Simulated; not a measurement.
## H₄NCl (P-43m)

Method: DFT r2SCAN, scalar-relativistic, plane waves, PAW.

Plane waves to 500 eV, a k mesh through Γ of 6×6×6 on the computed 6-atom cell and Gaussian smearing (0.02 eV); no spin polarisation.

The structure is relaxed at this level of theory with its symmetry kept. Whether it is the stable form of this composition wasn't checked.

```xyz
6
Lattice="3.8314 0.0000 0.0000 0.0000 3.8314 0.0000 0.0000 0.0000 3.8314" Properties=species:S:1:pos:R:3 pbc="T T T"
H     0.5956    0.5956    3.2358
H     0.5956    3.2358    0.5956
H     3.2358    0.5956    0.5956
H     3.2358    3.2358    3.2358
N     0.0000    0.0000    0.0000
Cl    1.9157    1.9157    1.9157
```

Q: Formation energy from the elements' standard states (uncorrected)?

A: -0.664 eV/atom.

Q: Generalised Kohn–Sham band gap?

A: 5.72 eV, direct at Γ.

Q: Löwdin character of the top 1 eV of the valence band?

A: Cl 3p 94 %.

Q: Löwdin character of the lowest 1 eV of the conduction band?

A: H 1s 57 %, N 2s 26 %, unprojected 7 %.

Q: Electron masses at the edge by Cartesian direction of the standard setting (m_e; degenerate bands sorted by energy; no spin-orbit coupling)?

A: x: 0.40; y: 0.40; z: 0.40.

Q: Hole masses at the edge by Cartesian direction of the standard setting (m_e; degenerate bands sorted by energy; no spin-orbit coupling)?

A: x: 6.3, 6.3, 0.50; y: 6.3, 6.3, 0.50; z: 6.3, 6.3, 0.50.

Q: Bulk modulus?

A: 26.3 GPa.

Q: Its pressure derivative?

A: 5.2.

Q: Bader charges (e)?

A: H (4 in the cell) 0.49, N (1 in the cell) -1.16, Cl (1 in the cell) -0.78.

Cost: 8 runs of about 3.2 core-minutes in all, on Arm Neoverse V1 (shared hosts).